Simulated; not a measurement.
input.yaml

```yaml
crystal:
  lattice:
    - [4.0699985306, 0.0, 0.0]
    - [-2.0349992653, 3.5247221209, 0.0]
    - [0.0, 0.0, 5.582]
  atoms:
    - { symbol: Sb, position: [0.3333333333, 0.6666666667, 0.25] }
    - { symbol: Sb, position: [0.6606973816, 0.3463726591, 0.7395467574] }
    - { symbol: Pd, position: [0.0, 0.0, 0.0] }
    - { symbol: Pd, position: [0.0, 0.0, 0.5] }
basis:
  ecutwfc: 420
kpoints:
  mp_grid: { grid: [12, 12, 8] }
hamiltonian:
  xc: pbe
scf:
  occupations: { method: gaussian, width: 0.1 }
output:
  forces: true
  stress: true
  eigenvalues: true
```

It can be run as
```bash
dft run input.yaml --threads 1 --pin off --backend cpu --events-out ev --progress --plain --runs-dir out  # memory cap (--max-ram) not shown
```

The calculation used DFT PBE, scalar-relativistic, plane waves, PAW.

From the run's log, abridged:

```
Pseudopotentials: kind: paw
Pseudopotential: Sb, paw, valence charge 15, recommended cutoff 420 eV (normal)
Pseudopotential: Pd, paw, valence charge 18, recommended cutoff 420 eV (normal)
Functional definition: PBE
Crystal: 4 atoms, lattice volume = 80.077 Å³
Basis set: ecut = 420 eV, 1579 PW (Γ), exchange–correlation on 60×60×80 points (8 copies of the dense FFT grid, shifted against one another)
Bands: 40, of which v1, the nominal top of the filled ones, is band 33 counted from 1 (32 counted from 0)
Symmetry: 1 space group operations
Space group: P1 (ITA 1), of the structure as read, at distance tolerance 4.3e-5 Å
k-points: 580 of 1152 (time reversal used)
Initial density: superposition of atomic densities (neutral atoms: chi_scale 0, normalization atom), corrected by the library's trained network
Initial wavefunctions: pseudopotential atomic-orbital guess
Functional: x = pbe(κ = 0.804, μ = 0.21951497), c = pbe(β = 0.06672455)
SCF iter   1: F=—  HF=-26916.271108 eV  |F-HF|=—  |Δ(HF+E_count)|=         —  Δρ=2.28e-3  dr2=2.22e-3  ethr=1.77e-3  ⟨swp⟩=6.7  Hψ=94224  notcnv=0  defer=78
SCF iter   2: F=—  HF=-26916.272453 eV  |F-HF|=—  |Δ(HF+E_count)|=   1.35e-3  Δρ=1.34e-3  dr2=1.26e-3  ethr=3.36e-6  ⟨swp⟩=2.3  Hψ=45225  notcnv=0  defer=145
SCF iter   3: F=—  HF=-26916.272131 eV  |F-HF|=—  |Δ(HF+E_count)|=   3.22e-4  Δρ=3.00e-4  dr2=6.73e-5  ethr=1.91e-6  ⟨swp⟩=2.0  Hψ=38427  notcnv=0  defer=145
SCF iter   4: F=—  HF=-26916.272149 eV  |F-HF|=—  |Δ(HF+E_count)|=   1.78e-5  Δρ=4.46e-5  dr2=1.16e-6  ethr=1.02e-7  ⟨swp⟩=2.0  Hψ=29186  notcnv=0  defer=145
SCF iter   5: F=—  HF=-26916.272149 eV  |F-HF|=—  |Δ(HF+E_count)|=   2.19e-7  Δρ=1.74e-5  dr2=2.68e-7  ethr=1.76e-9  ⟨swp⟩=2.0  Hψ=36730  notcnv=0  defer=145
SCF iter   6: F=-26916.272149 eV  HF=-26916.272149 eV  |F-HF|=2.72e-9  |Δ(HF+E_count)|=   7.41e-8  Δρ=3.57e-6  dr2=7.97e-9  ethr=1.52e-10  ⟨swp⟩=9.0  Hψ=99596  notcnv=0
SCF 1 converged in 6 iterations: F = -26916.272149 eV  dr2 = 7.97e-9
SCF converged after 6 iterations
Free energy (F): -26916.272149 eV
Harris-Foulkes:  -26916.272149 eV  (|F-HF|=2.72e-9)
Internal energy: -26916.264105 eV  (E = F + TS)
E sigma→0 (E₀):  -26916.268127 eV
Entropy (-TS):   -0.008044 eV (-2.011 meV/atom)
Fermi energy:    15.550773 eV
--- Per-component energies (eV) ---
  E_band       = -640.529817
  E_kinetic    = 1448.595087
  E_local      = -7280.270477  (includes V_loc(G=0)·N_el)
  E_nonlocal   = 1161.094976
  E_hartree    = 3152.417043
  E_xc         = -617.291780
  E_vxc        = -620.093136  (∫ρ·V_xc dr)
  E_paw        = -16655.294322  (= ΣΔE_a)
  E_vpaw       = -1654.690431  (= ΣTr[D̂ρ^β])
  E_aug_tail   = 0.000403  (compensation charges beyond the density's cutoff)
  E_ewald      = -8125.515035
  E_smearing   = -0.008044  (= −TS)
--- Forces (eV/Å), atoms counted from 1 ---
  atom   1  Sb    -0.03368216     0.03230568    -0.10876871
  atom   2  Sb     0.33173136    -0.33098058     0.33461629
  atom   3  Pd    -0.12291194     0.12288248    -0.08816235
  atom   4  Pd    -0.17515890     0.17581968    -0.13769303
--- Stress (GPa, compression-positive) ---
        6.016575       0.791416       0.133903
        0.791416       7.513800      -0.133626
        0.133903      -0.133626       6.622836
  P = ⅓ Tr σ = 6.7177 GPa (67.177 kbar)
--- Band table (eV; the first three rows and the last of 580) ---
  k-point 0: bands = ["-69.4906", "-69.3535", "-35.2814", "-35.2735", "-35.2404", "-35.1281", "-35.1014", "-35.0470", "-13.8149", "-13.8071", "-13.7934", "-13.7883", "-13.7878", "-13.7842", "-13.7823", "-13.7804", "-13.7757", "-13.7749", "3.3226", "6.7325", "9.3009", "10.1641", "10.2535", "10.6870", "11.5475", "11.5712", "12.0908", "12.0933", "13.1016", "13.1400", "15.3981", "15.9981", "16.2329", "18.1599", "18.5431", "18.7634", "18.8230", "21.1358", "21.4133", "21.6648"]
  k-point 1: bands = ["-69.4906", "-69.3536", "-35.2783", "-35.2709", "-35.2399", "-35.1282", "-35.1017", "-35.0530", "-13.8138", "-13.8062", "-13.7934", "-13.7886", "-13.7882", "-13.7850", "-13.7822", "-13.7803", "-13.7760", "-13.7753", "3.3961", "6.4100", "9.6704", "10.2195", "10.3088", "10.7623", "11.5876", "11.6090", "12.0046", "12.0076", "12.9810", "13.0244", "15.2337", "16.1976", "16.4096", "17.7553", "18.5433", "18.7479", "18.9158", "21.3736", "21.4782", "21.6710"]
  k-point 2: bands = ["-69.4904", "-69.3538", "-35.2762", "-35.2592", "-35.2371", "-35.1285", "-35.1028", "-35.0687", "-13.8106", "-13.8038", "-13.7934", "-13.7900", "-13.7892", "-13.7868", "-13.7820", "-13.7800", "-13.7768", "-13.7764", "3.6144", "5.7604", "10.3689", "10.3983", "10.5018", "10.9715", "11.6858", "11.6914", "11.7835", "11.7946", "12.7162", "12.7587", "14.8900", "16.6823", "16.7921", "16.8943", "18.4461", "18.5918", "19.3727", "21.4953", "21.7040", "21.8852"]
  k-point 579: bands = ["-69.4901", "-69.3539", "-35.2762", "-35.2490", "-35.2195", "-35.1299", "-35.1115", "-35.0927", "-13.8070", "-13.8040", "-13.7958", "-13.7929", "-13.7853", "-13.7828", "-13.7772", "-13.7753", "-13.7739", "-13.7710", "5.6457", "5.6568", "9.5181", "9.6233", "10.9643", "11.1099", "11.5392", "11.6468", "12.3653", "12.3705", "12.4522", "12.5411", "12.7321", "12.8778", "15.8825", "16.1326", "17.4143", "17.4827", "19.9524", "19.9856", "22.6664", "22.7397"]
```

Self-consistency was reached.

Timing: the PBE single point behind this (4 atoms in its input) took 64 s on one thread (processor not recorded). The program was a development build.
